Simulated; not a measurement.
**NaScO₂: what symmetry allows forces and stress to be**

```
CELL_PARAMETERS angstrom
1.55574 0.89821 5.81804
-1.55574 0.89821 5.81804
0.00000 -1.79642 5.81804
ATOMIC_POSITIONS crystal
Na 0.50000 0.50000 0.50000
Sc 0.00000 0.00000 0.00000
O 0.25331 0.25331 0.25331
O 0.74669 0.74669 0.74669
```

Computed with DFT PBE, scalar-relativistic, plane waves, PAW.

Settings: cutoff 420 eV, Γ-centred mesh 9×9×9 on the computed 4-atom cell, Gaussian smearing of 0.02 eV; no spin polarisation.

This distorted cell has space group R-3m, with 12 operations.

Problem. Without a calculation: in which directions can each atom feel a force?

Solution. A force must be left unchanged by every operation that keeps its atom in place, so it lies in the space that those operations leave fixed. Atoms that the group maps onto each other feel forces of one size.
```tsv
atom	site symmetry	operations at the site	equivalent to atom	allowed force (Cartesian)
Na1	-3m	12	1	none
Sc2	-3m	12	2	none
O3	3m	6	3	along (0.00, 0.00, 1.00)
O4	3m	6	3	along (0.00, 0.00, 1.00)
```

That leaves 1 independent force component of 12. A relaxation in this cell that keeps the symmetry moves the atoms in these directions alone.

Problem. And the stress tensor?

Solution. It must be invariant under the point group, which leaves 2 independent components: yz, xz, xy vanish; xx = yy.

Problem. Do the computed values obey this?

Solution. Yes. Forces (eV/Å):
```
Na1  0.000  0.000  0.000
Sc2  0.000  0.000  0.000
O3   0.000  0.000  3.410
O4   0.000  0.000 -3.410
```

Stress (GPa, compression positive, xx yy zz yz xz xy): 0.96 0.96 -27.31 0.00 0.00 0.00. The program imposes the same operations on density, forces and stress, so this confirms the analysis and is no independent test of the calculation.

Cost: the PBE single point behind this (4 atoms in its input) took 5.9 s on one thread (processor not recorded). The program was a development build.
